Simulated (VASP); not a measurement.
La3Te4:

```
CELL_PARAMETERS angstrom
-4.80950 4.80950 4.80950
4.80950 -4.80950 4.80950
4.80950 4.80950 -4.80950
ATOMIC_POSITIONS crystal
La 0.25000 0.62500 0.37500
La 0.37500 0.25000 0.62500
La 0.75000 0.87500 0.12500
La 0.12500 0.75000 0.87500
La 0.62500 0.37500 0.25000
La 0.87500 0.12500 0.75000
Te 0.16600 0.16600 0.16600
Te 0.83400 0.50000 0.00000
Te 0.50000 0.00000 0.33400
Te 0.00000 0.83400 0.50000
Te 0.33400 0.50000 0.00000
Te 0.66600 0.66600 0.66600
Te 0.00000 0.33400 0.50000
Te 0.50000 0.00000 0.83400
```

```yaml
Program: VASP 6.6.1
Task: relaxation of cell and atoms
Functional: LDA
Potentials_or_basis: VASP PAW LDA potentials, release 64 (La, Te)
Cutoff: 600 eV
k_mesh: 6 × 6 × 6
Occupations: methfessel-paxton, width 0.1 eV
Spin: no spin polarisation
```

At the start: pressure -3.1 GPa; volume 31.79 Å³/atom.

Problem. How do energy, volume and symmetry change on relaxing?

Solution. Over 8 steps the energy falls by 28.3 meV/atom and the volume is 30.15 Å³/atom (-5.1 %); space group I-43d (No. 220, to 0.05 Å).

Step by step:
```
step  energy change (eV)  largest force (eV/Å)  pressure (GPa)  volume (Å³)
   1              0.0000                0.4052           -3.13       445.00
   2             -0.1898                0.3349            2.52       406.21
   3             -0.2829                0.3691            0.23       419.64
   4             -0.3293                0.2825            0.20       419.88
   5             -0.3947                0.0225            0.21       420.60
   6             -0.3952                0.0017            0.22       420.67
   7             -0.3934                0.0104           -0.37       424.58
   8             -0.3962                0.0027            0.00       422.10
```

Final structure:
```
CELL_PARAMETERS angstrom
-4.72554 4.72554 4.72554
4.72554 -4.72554 4.72554
4.72554 4.72554 -4.72554
ATOMIC_POSITIONS crystal
La 0.25000 0.62500 0.37500
La 0.37500 0.25000 0.62500
La 0.75000 0.87500 0.12500
La 0.12500 0.75000 0.87500
La 0.62500 0.37500 0.25000
La 0.87500 0.12500 0.75000
Te 0.15523 0.15523 0.15523
Te 0.84477 0.50000 0.00000
Te 0.50000 0.00000 0.34477
Te 0.00000 0.84477 0.50000
Te 0.34477 0.50000 0.00000
Te 0.65523 0.65523 0.65523
Te 0.00000 0.34477 0.50000
Te 0.50000 0.00000 0.84477
```

Time and hardware: the LDA cell relaxation behind this (14 atoms in its input) took 29 min of wall time on 4 MPI ranks of Intel Xeon 6975P-C (Granite Rapids). Launch command: `mpirun -np 4 vasp_std > vasp.out`. The host was shared with other jobs, which can slow a run.
